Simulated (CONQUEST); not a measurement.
Runs of CONQUEST 1.3 on BAs. The structure is cubic, space group F-43m (No. 216). Conventional cell: a = 4.777 Å, b = 4.777 Å, c = 4.777 Å, α = 90.00°, β = 90.00°, γ = 90.00°. As (site symmetry -43m) is surrounded by 4 B at 2.07 Å. B (site symmetry -43m) is surrounded by 4 As at 2.07 Å. 

```csv
task,level,potentials or basis,cell,k mesh,other keys,gap on the mesh (eV),pressure (GPa),largest force (eV/Å)
single point,PBE,"PseudoDojo NC PBE, SZP, grid cutoff 120 Ha",as given,8 × 8 × 6,-,(b),10.2,-
single point,PBE+D2,"PseudoDojo NC PBE, SZ, grid cutoff 250 Ha",as given,"8 × 8 × 6, shifted",Diag.GammaCentred = F; SC.LateStageReset = 2,-,(a),-
single point,PBE,"PseudoDojo NC PBE, DZP, grid cutoff 120 Ha",as given,8 × 8 × 6,-,1.22,5.3,-
single point,PBE,"PseudoDojo NC PBE, DZ, grid cutoff 120 Ha","atoms moved at random, drawn with an rms of 0.05 Å",8 × 8 × 6,-,1.05,7.9,1.02
single point,PBE,"PseudoDojo NC PBE, SZ, grid cutoff 120 Ha","atoms moved at random, drawn with an rms of 0.05 Å",8 × 8 × 6,-,2.40,12.7,1.33
```

Alike in all rows: no spin polarisation; smearing fermi-dirac 0.05 eV.

Problem. Fill in the values left out.

Solution. (a) 9.6; (b) 1.42.

Caveats: the basis of atomic orbitals isn't converged, which shifts pressures, moduli and gaps; the atomic basis is small (some runs); the run breaks the cell's symmetry a little (some runs); the shifted mesh misses Γ and other band edges, so no gap is listed (some runs); the box holds several primitive cells, so bands are folded and the points are those of the box's own zone (some runs).

A k mesh can miss the band edges, and the runs leave out spin-orbit coupling on As.

Wall times: PBE single point (4 runs), 30 to 86 s each; PBE+D2 single point, 93 s. They ran on one thread of various AMD EPYC and Intel Xeon processors. Launch command of the longest: `Conquest`. The times give a sense of scale, and aren't a controlled comparison. The hosts were shared with other jobs, which can slow a run.
